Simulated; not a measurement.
## A series in volume scale on S

All results are calculated. Free energy against uniform scaling of the volume at fixed shape and fractions; periodic cell, basis, potentials, k mesh and filling as listed.

The cell before it is scaled or strained (space group R-3m, No. 166):
```
CELL_PARAMETERS angstrom
1.63850 0.94600 0.86130
-1.63850 0.94600 0.86130
0.00000 -1.89200 0.86130
ATOMIC_POSITIONS crystal
S 0.00000 0.00000 0.00000
```

Settings of every row: functional PBE; dispersion none; potentials all-electron LAPW; k mesh 15x15x15; k shift 0x0x0; occupations fermi dirac; smearing width 0.02 eV; spin none; basis error target 0.001 eV/atom.

Limits: coarse k mesh, up to 40 meV an atom off; minimum outside the range.

| row | volume scale | V (Å³/atom) | energy above lowest point (meV/atom) |
| --- | --- | --- | --- |
| 1 | 0.94 | 7.53 | 1315.1 |
| 2 | 0.96 | 7.69 | ? |
| 3 | 0.98 | 7.85 | 819 |
| 4 | 1 | 8.01 | 594.4 |
| 5 | 1.02 | 8.17 | 383.8 |
| 6 | 1.04 | 8.331 | 186 |
| 7 | 1.06 | 8.491 | 0 |

Question: what energy above lowest point should row 2 give?

Worked fit of energy above lowest point. Take u = (V_r/V)^(2/3) − 1 with V_r = 8.09 Å³ an atom, which is twice the finite (Eulerian) strain; such expansions in the strain, on which the Birch-Murnaghan equation of state is built, carry the rest volume and the bulk modulus. The shown rows have u = 0.04898, 0.02028, 0.00665, -0.00654, -0.01938, -0.03174. Least squares give energy above lowest point = 487.53 + 15958.4 × u + 19126 × u² meV/atom; a straight line predicts inner rows, each left out in turn, worse (root mean square 13 against 0.42 meV/atom). The rows lie off it by 0.0, 0.0, -0.1, -0.2, 0.6, -0.3 (root mean square 0.29 meV/atom). The withheld row has u = 0.03438, so the fit gives 487.53 + 15958.4 × (0.03438) + 19126 × (0.03438)² = 1058.8 meV/atom.

The calculation gave 1059.1 meV/atom. The fit lies 0.3 meV/atom (0.023 % of the column's range) below it; its largest miss of a shown row is 0.6 meV/atom.

Timing: 5 timed runs behind this took 7.4 to 8.4 s of wall time each (median 7.5 s), on one thread of Arm Neoverse V1. The hosts were shared, and the program was a development build.
